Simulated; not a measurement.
BeH₂O₂ — ¹⁷O NMR of the central transition

Cell: an entry of the Crystallography Open Database (COD), its atoms then relaxed with PBE in this cell.

Space group P2_12_12_1 (No. 19); a = 4.5260, b = 4.6318, c = 7.0192 Å.

```csv
site,Wyckoff,site symmetry,x,y,z
Be,4a,1,0.0424,0.6925,0.6261
H5,4a,1,0.2755,0.0900,0.5793
H9,4a,1,0.3537,0.4106,0.7849
O13,4a,1,0.1717,0.1139,0.0566
O17,4a,1,0.1565,0.3939,0.7253
```

One atom of each set is listed.

The numbers come from a DFT calculation (PBE, plane waves and PAW, scalar-relativistic, 420 eV cutoff, Γ-centred 5×5×3 k-points, Fermi–Dirac smearing 0.02 eV).

¹⁷O has I = 5/2 and Q = -25.58 mb (Pyykkö 2018); at 9.4 T its Larmor frequency is ν₀ = 54.3 MHz. Only the quadrupole interaction is simulated: positions count from each site's isotropic chemical shift, and shift anisotropy, dipolar and J coupling are left out.

(1) What does the ¹⁷O spectrum (static powder) show for each site?

Results:

(1) 

| site | first shell | C_Q (MHz) | η | P_Q (MHz) | δ_QIS (ppm) | breadth (kHz) |
| --- | --- | --- | --- | --- | --- | --- |
| O13 | 1 H at 0.99 Å, 2 Be at 1.65 Å; also 1 H at 1.82 Å | -6.14 | 0.53 | 6.42 | -84.0 | 32.1 |
| O17 | 1 H at 0.99 Å, 2 Be at 1.63–1.66 Å; also 1 H at 1.82 Å | -6.07 | 0.50 | 6.31 | -81.2 | 30.7 |

δ_QIS = −(ν_Q²/30ν₀²)[I(I+1) − 3/4](1 + η²/3) × 10⁶ ppm with ν_Q = 3|C_Q|/[2I(2I−1)]; it falls as 1/B₀² in ppm, and the breadth as 1/B₀ in kHz.

At O13 and O17 V_zz points along its shortest bond, to H (within 4°) in each case.

Time and hardware: a run of the calculation behind this (20 atoms in its input) needed 59 s of wall time on one thread of Arm Neoverse V1. Launch command: `dft run input.yaml --threads 1 --pin off --max-ram 2560MiB --backend cpu --events-out ev --progress --plain --runs-dir out`. The host was shared, and the program was a development build.
